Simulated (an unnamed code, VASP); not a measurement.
# CuCl: VASP beside the unnamed code

INCAR

```
SYSTEM = CuCl
PREC = Accurate
ENCUT = 520
EDIFF = 1E-6
ISMEAR = 0
SIGMA = 0.1
LREAL = .False.
LASPH = .True.
NELM = 150
ALGO = Fast
ISIF = 2
LWAVE = .False.
LCHARG = .True.
ISPIN = 2
MAGMOM = 1 0
LORBIT = 11
LMAXMIX = 4
GGA = PS
LELF = .True.
LVHAR = .True.
NBANDS = 20
```

Contents of KPOINTS:

```
Automatic mesh
0
Gamma
  6 6 6
  0 0 0
```

POSCAR

```
CuCl
1.0
    1.9052976451      1.1000241083      3.0543332198
   -1.9052976451      1.1000241083      3.0543332198
    0.0000000000     -2.2000482165      3.0543332198
Cu Cl
1 1
Direct
    0.0113060300      0.0113060300      0.0113060300
    0.7556926400      0.7556926400      0.7556926400
```

Input for the unnamed code:

```yaml
crystal:
  lattice:
    - [1.9052976451, 1.1000241083, 3.0543332198]
    - [-1.9052976451, 1.1000241083, 3.0543332198]
    - [0.0, -2.2000482165, 3.0543332198]
  atoms:
    - { symbol: Cu, position: [0.01130603, 0.01130603, 0.01130603], spin: 1.0 }
    - { symbol: Cl, position: [0.75569264, 0.75569264, 0.75569264] }
basis:
  ecutwfc: 420
kpoints:
  mp_grid: { grid: [6, 6, 6] }
hamiltonian:
  xc: pbesol
scf:
  occupations: { method: gaussian, width: 0.1 }
  lower_state_search: "off"
output:
  forces: true
  stress: true
  eigenvalues: true
  populations: true
magnetization:
  spin_polarized: true
```

The cell is a database's computed one.

Alike in both runs: task single point; functional PBEsol; k mesh 6 × 6 × 6; occupations gaussian, width 0.1 eV; collinear spin.

```csv
,VASP,unnamed code
version,VASP 6.6.1,unnamed code
potentials or method,"VASP PAW PBE potentials, release 64 (Cu, Cl)","scalar-relativistic, plane waves, PAW"
plane-wave cutoff (eV),520,420
valence electrons in the cell,18,26
```

```csv
,VASP,unnamed code,unnamed code less VASP
gap on the k mesh at the Fermi level (eV),0.47,0.46,-0.001
least direct gap on the mesh (eV),0.47,0.46,-0.001
pressure (GPa),-2.0,-2.1,-0.17
largest component of the traceless stress (GPa),0.26,0.28,+0.024
rms of the force components (eV/Å),0.013,0.013,+0.0001
net moment per atom (μB),0.00,0.00,0.000
```

Atom by atom the forces differ by 0.000 eV/Å (rms over components). The two sets of potentials don't hold the same shells in valence. The unnamed code warned: «seeded_moment_not_kept».

Caveats: the PAW data sets were made with another functional, which shifts forces and pressure a little (VASP). As with any semilocal functional, this PBEsol gap is likely too small.

Time and hardware:

|  | VASP | unnamed code |
| --- | --- | --- |
| wall time | not given | 14 s |
| run on | 1 core | 1 thread |
| processor | Intel Xeon Platinum 8488C (Sapphire Rapids) | Arm Neoverse N1 |
| launch command | `mpirun -np 1 vasp_std > vasp.out` | `dft run input.yaml --threads 1 --pin off --max-ram 1228MiB --backend cpu --events-out ev --progress --plain --runs-dir out` |

Each run was timed once on a host shared with other jobs, which can slow it. A run may also have computed things that aren't shown. The unnamed code was a development build. These times show the scale of the cost.
